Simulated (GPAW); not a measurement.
Runs of GPAW 26.7.0 on SrMoO3. Symmetry: Pm-3m, No. 221, cubic system. Conventional cell: a = 4.081 Å, b = 4.081 Å, c = 4.081 Å, α = 90.00°, β = 90.00°, γ = 90.00°. Mo (site symmetry m-3m) is surrounded by 6 O at 2.04 Å. Sr (site symmetry m-3m) has 12 O at 2.89 Å as nearest neighbours. Around O (site symmetry 4/mmm) lie 2 Mo at 2.04 Å. The cell is a database's computed one.

```tsv
task	level	potentials or basis	spin	U	band path	band points	spin axis theta (degrees)	spin axis phi (degrees)	soc after scf	pressure (GPa)	V0 of scaled cells (Å³/atom)	B0 (GPa)
band structure	LDA	the program's PAW data sets (release 1.2.1) made for this functional, pw	SOC, no magnetisation	-	GXMGRX,MR	60	0	0	second variation	-21.3	-	-
equation of state	OLYP	PAW data sets generated in the run's folder for this functional, pw	off	-	-	-	-	-	-	-	12.90	(b)
equation of state	BLYP	PAW data sets generated in the run's folder for this functional, pw	off	-	-	-	-	-	-	-	13.07	(a)
band structure	r2SCAN+U	GPAW PAW data sets (gpaw-data 1.2.1), pw	off	Mo d U = 2 eV	GXMGRX,MR	80	-	-	-	-12.9	-	-
band structure	LDA	PAW data sets generated in the run's folder for this functional, pw	off	-	GXMGRX,MR	60	-	-	-	-21.3	-	-
```

Alike in all rows: cell as given; k mesh 5 × 5 × 5; cutoff (eV) 800; smearing fermi-dirac 0.05 eV.

Estimate the missing entries.

(a) 170; (b) 164.

Caveats: so large a pressure means that the cell lies far from this level's equilibrium, or that cutoff or potentials fall short (some runs); spin-orbit coupling was added after a scalar SCF, so levels and gaps hold it while energy, forces, pressure and moments don't (some runs); the PAW data sets were made with another functional, which shifts forces and pressure a little (some runs); U without spin polarisation on a metal has little footing (some runs).

Runs at the PBE level aren't shown here.

Wall time of the runs with 5 atoms in the input: LDA band structure (2 runs), 97 to 98 s each; BLYP equation of state, 2.1 min; OLYP equation of state, 2.3 min; r2SCAN+U band structure, 5.7 min. They ran on one thread of AMD EPYC 7B13 (Zen 3). The times give a sense of scale, and aren't a controlled comparison. The hosts were shared with other jobs.
